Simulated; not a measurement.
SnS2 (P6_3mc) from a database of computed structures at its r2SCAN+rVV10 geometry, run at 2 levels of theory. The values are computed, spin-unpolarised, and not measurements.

The DDH-PBE0 input:
```yaml
crystal:
  lattice:
    - [3.6608685857, 0.0, 0.0]
    - [-1.8304342928, 3.1704051951, 0.0]
    - [0.0, 0.0, 11.9399499357]
  atoms:
    - { symbol: Sn, position: [0.3333333333, 0.6666666667, 0.6250356552] }
    - { symbol: Sn, position: [0.6666666667, 0.3333333333, 0.1250356552] }
    - { symbol: S, position: [0.6666666667, 0.3333333333, 0.7476054863] }
    - { symbol: S, position: [0.3333333333, 0.6666666667, 0.2476054863] }
    - { symbol: S, position: [0.0, 0.0, 0.0023608585] }
    - { symbol: S, position: [0.0, 0.0, 0.5023608585] }
  host: atoms
kpoints:
  mp_grid: { grid: [6, 6, 2] }
  band_path:
    path:
      - [0.0, 0.0, 0.0]
      - [0.5, 0.0, 0.0]
      - [0.3333333333, 0.3333333333, 0.0]
      - [0.0, 0.0, 0.5]
      - [0.5, 0.0, 0.5]
      - [0.3333333333, 0.3333333333, 0.5]
      - [-0.109375, 0.21875, 0.0]
      - [0.0, 0.5, 0.0]
    npoints: 1
hamiltonian:
  xc:
    exchange: pbe
    correlation: pbe
    exx: { coeff: inverse_dielectric }
scf:
  occupations: { method: fixed }
  n_extra_bands: 5
output:
  forces: true
  stress: true
  eigenvalues: true
  write_density: true
  write_potential: true
  elf: true
  volumetric_format: npy
```

Main results, then, where recorded, the levels near the gap in eV from the Fermi energy (columns number the bands from 0), one row a point of the path (Γ, M, K, A, L, H, K–Γ (0.67), M):
```
Crystal: 6 atoms, lattice volume = 138.580 Å³
Symmetry: 12 space group operations
Space group: P63mc (ITA 186)
```
```
ε∞ on k-mesh 6×6×4 of a primitive cell: xx 8.1724, yy 8.1724, zz 5.5720; 3/Tr ε∞, of that cell with its empty space = 0.1368811502142256
Basis set: ecut = 420 eV, 2691 PW (Γ)
k-points: 14 of 72
SCF 1 stopped early in 3 iterations: F = -15658.846935 eV  dr2 = 1.22e-4
SCF 2 stopped early in 7 iterations: F = -15664.144203 eV  dr2 = 2.85e-7
hybrid outer 1: dexx = +5.571e-3 eV, tail = 9.85e-6 eV
SCF 3 converged in 4 iterations: F = -15664.144130 eV  dr2 = 6.73e-10
hybrid outer 2: dexx = +1.327e-7 eV, tail = 2.97e-9 eV, Δε = 6.84e-4 eV, ΔF = 2.33e-3 eV/Å
Free energy (F): -15664.144130 eV
Fermi energy:    5.643665 eV
--- Forces (eV/Å), atoms counted from 1 ---
  atom   1  Sn      0.00000      0.00000    -0.00378
  atom   2  Sn      0.00000      0.00000    -0.00378
  atom   3  S       0.00000      0.00000    -0.06314
  atom   4  S       0.00000      0.00000    -0.06314
  atom   5  S       0.00000      0.00000      0.06690
  atom   6  S       0.00000      0.00000      0.06690
--- Stress (GPa, compression-positive) ---
        1.223921       0.000000       0.000000
        0.000000       1.223921       0.000000
        0.000000       0.000000       1.247263
  P = ⅓ Tr σ = 1.2317 GPa (12.317 kbar)
```
```tsv
band_23	band_24	band_25	band_26	band_27	band_28
-0.160	-0.160	0.000	2.838	3.981	4.561
-0.538	-0.343	-0.229	2.149	2.537	5.457
-0.862	-0.862	-0.324	3.632	3.632	6.491
-0.212	-0.212	-0.212	3.507	3.507	4.623
-0.739	-0.382	-0.382	2.440	2.440	5.562
-0.800	-0.798	-0.798	3.522	3.522	7.138
-0.498	-0.441	0.025	3.868	3.928	5.902
-0.538	-0.343	-0.229	2.149	2.537	5.457
```

With DDH-PBE0 the valence top lies at K–Γ (0.67 of the way from K) and the conduction bottom at M, 2.12 eV higher; the smallest vertical gap, at M, is 2.38 eV.

Q: In the first input these blocks are replaced (the band path and keys that only write files left aside):
```yaml
hamiltonian:
  xc: r2scan0
```
(crystal.host left out)
What comes out?

A:
```
Basis set: ecut = 500 eV, 3547 PW (Γ)
k-points: 14 of 72
SCF 1 stopped early in 4 iterations: F = -15703.460750 eV  dr2 = 1.41e-4
SCF 2 stopped early in 6 iterations: F = -15702.182362 eV  dr2 = 5.57e-6
hybrid outer 1: dexx = +1.534e-2 eV, tail = 5.66e-5 eV
SCF 3 converged in 5 iterations: F = -15702.182188 eV  dr2 = 8.09e-10
hybrid outer 2: dexx = +1.322e-6 eV, tail = 2.16e-8 eV, Δε = 1.64e-3 eV, ΔF = 6.21e-3 eV/Å
Free energy (F): -15702.182188 eV
Fermi energy:    5.038617 eV
--- Forces (eV/Å), atoms counted from 1 ---
  atom   1  Sn      0.00000      0.00000    -0.00589
  atom   2  Sn      0.00000      0.00000    -0.00589
  atom   3  S       0.00000      0.00000    -0.39666
  atom   4  S       0.00000      0.00000    -0.39666
  atom   5  S       0.00000      0.00000      0.40258
  atom   6  S       0.00000      0.00000      0.40258
--- Stress (GPa, compression-positive) ---
       -1.306965       0.000000       0.000000
        0.000000      -1.306965       0.000000
        0.000000       0.000000      -1.484899
  P = ⅓ Tr σ = -1.3663 GPa (-13.663 kbar)
```
```tsv
band_23	band_24	band_25	band_26	band_27	band_28
-0.148	-0.148	-0.013	3.872	5.034	5.637
-0.553	-0.373	-0.225	3.047	3.463	6.555
-0.911	-0.911	-0.346	4.626	4.626	7.631
-0.204	-0.204	-0.204	4.538	4.538	5.708
-0.780	-0.386	-0.386	3.347	3.347	6.641
-0.847	-0.846	-0.846	4.510	4.510	8.305
-0.493	-0.444	0.017	4.888	4.966	7.027
-0.553	-0.373	-0.225	3.047	3.463	6.555
```
With r2SCAN0 the valence top lies at K–Γ (0.67 of the way from K) and the conduction bottom at M, 3.03 eV higher; the smallest vertical gap, at M, is 3.27 eV. With the atoms held, the mean pressure is -1.4 GPa (compression positive). (The program warns that its thresholds are loose for a hybrid's stress.)

Totals of different functionals can't be compared.

Spin-orbit coupling is left out.

The meshes of the hybrids are coarse, so their gaps aren't converged to the digits shown.

Time and hardware: 6 timed runs behind this (inputs of 6 atoms) took 17 s to 4.7 min of wall time each (median 1.7 min), on 4 threads of Arm Neoverse N1. For example: PBE band structure, 17 s; r2SCAN+rVV10 relaxation, 95 s; r2SCAN0 single point, 4.3 min. Launch command: `dft run input.yaml --threads 4 --pin off --max-ram 7372MiB --backend cpu --events-out ev --progress --plain --runs-dir out`. Each time covers all that its run computed. The machines were shared, so the times are rough. The program was a development build.
